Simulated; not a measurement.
# BaO under changes of volume

One of the cells (20.797 Å³/atom); the others are scaled copies at fixed shape and fractional positions:

```
Ba O
1.0
     0.00000    2.75000    2.75000
     2.75000    0.00000    2.75000
     2.75000    2.75000    0.00000
Ba O
1 1
Direct
  0.00000 0.00000 0.00000
  0.50000 0.50000 0.50000
```

| Property | Result |
| --- | --- |
| Program | unnamed code |
| Functional | PBE |
| Potentials or basis | all-electron LAPW, scalar-relativistic |
| Cutoff | 216 eV (chosen from the basis error) |
| Basis error allowed | 0.0005 eV/atom |
| k mesh | 8 × 8 × 8 |
| Occupations | fermi-dirac, width 0.05 eV |
| Spin | no spin polarisation |

```tsv
volume (Å³/atom)	energy over the lowest point (meV/atom)	pressure (GPa)	gap on the mesh (eV)
19.549	52.88	8.9	1.73
19.965	32.68	6.7	1.81
20.381	?	?	?
20.797	7.72	3.0	1.97
21.213	1.93	1.5	2.04
21.629	0.00	0.1	2.10
22.045	1.53	-1.2	2.16
```

What does the run at 20.381 Å³/atom give?

Energy over the lowest point 17.80 meV/atom; pressure 4.8 GPa; gap on the mesh 1.89 eV.

Worked out: A Birch-Murnaghan fit of order 3 (a polynomial in V^(-2/3)) to the other rows has its minimum at 21.65 Å³/atom with B0 = V·E''(V) = 69 GPa and B' = 4.5. It gives 17.81 meV/atom at 20.381 Å³/atom, against the run's 17.80, and -dE/dV = 4.8 GPa, against 4.8. A parabola through the other rows of the gap, of slope 3.79 eV per unit of ln V (its deformation potential) there, gives 1.89 eV, against the run's 1.89.

Energies are extrapolated to zero smearing.

Caveats: spin-orbit coupling is left out, which moves the levels of the heavy elements.

A mesh can miss the band edges.

Run times: 7 timed runs behind this (PBE single point; inputs of 2 atoms) needed 6.3 to 7 s of wall time each (median 6.8 s), on one thread of Arm Neoverse V1. Launch command: `dft run input.yaml --threads 1 --pin off --max-ram 3072MiB --backend cpu --events-out ev --progress --plain --runs-dir out`. The hosts were shared, so the times are rough. The program was a development build.
